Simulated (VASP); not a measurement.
Runs of VASP 6.6.1 on SnS2. Symmetry: P6_3mc, No. 186, hexagonal system. Conventional cell: a = 3.676 Å, b = 3.676 Å, c = 12.339 Å, α = 90.00°, β = 90.00°, γ = 120.00°. Sn (site symmetry 3m) has 6 S at 2.58 Å as nearest neighbours. Around S (site symmetry 3m) lie 3 Sn at 2.58 Å. S (site symmetry 3m) is surrounded by 3 Sn at 2.58 Å. Measurements of this composition are mostly on another form, of space group No. 164.

```csv
task,level,potentials or basis,cell,cutoff (eV),smearing,other keys,gap on the mesh (eV),pressure (GPa),largest force (eV/Å)
single point,PBE,"VASP PAW PBE potentials, release 64 (Sn_d, S)",as given,520,gaussian 0.05 eV,-,1.42,2.1,0.23
single point,PBEsol+D4,"VASP PAW PBE potentials, release 64 (Sn_d_GW, S_GW)","atoms moved at random, drawn with an rms of 0.15 Å",600,gaussian 0.1 eV,EDIFF = 1e-08; NELMIN = 4,0.59,0.9,2.12
band structure,rSCAN,"VASP PAW PBE potentials, release 64 (Sn, S)",as given,500,gaussian 0.05 eV,-,(b),(a),0.08
single point,PBE+ULG,"VASP PAW PBE potentials, release 64 (Sn_d, S)","atoms moved at random, drawn with an rms of 0.02 Å",520,gaussian 0.05 eV,-,1.41,0.4,0.36
```

Alike in all rows: no spin polarisation; k mesh 8 × 8 × 3.

Fill in the values left out.

(a) -0.5; (b) 1.71.

Caveats: spin-orbit coupling is left out, which moves the levels of the heavy elements; an odd mesh through Γ misses points on the zone boundary, where band edges often lie (some runs); the PAW data sets were made with another functional, which shifts forces and pressure a little (some runs); this functional lacks dispersion, which binds the layers, so the pressure and a relaxed spacing across them are unreliable (some runs).

A k mesh can miss the band edges, and the runs leave out spin-orbit coupling on Sn.

The runs don't all hold the same shells in valence.

Run times: 4 timed runs behind this (inputs of 6 atoms) needed 73 s to 14 min of wall time each, on one MPI rank of Intel Xeon Platinum 8375C (Ice Lake). Of these: PBE single point, 73 s; rSCAN band structure, 9 min; PBEsol+D4 single point, 14 min. This isn't a like-for-like benchmark. The hosts were shared, so the times are rough.
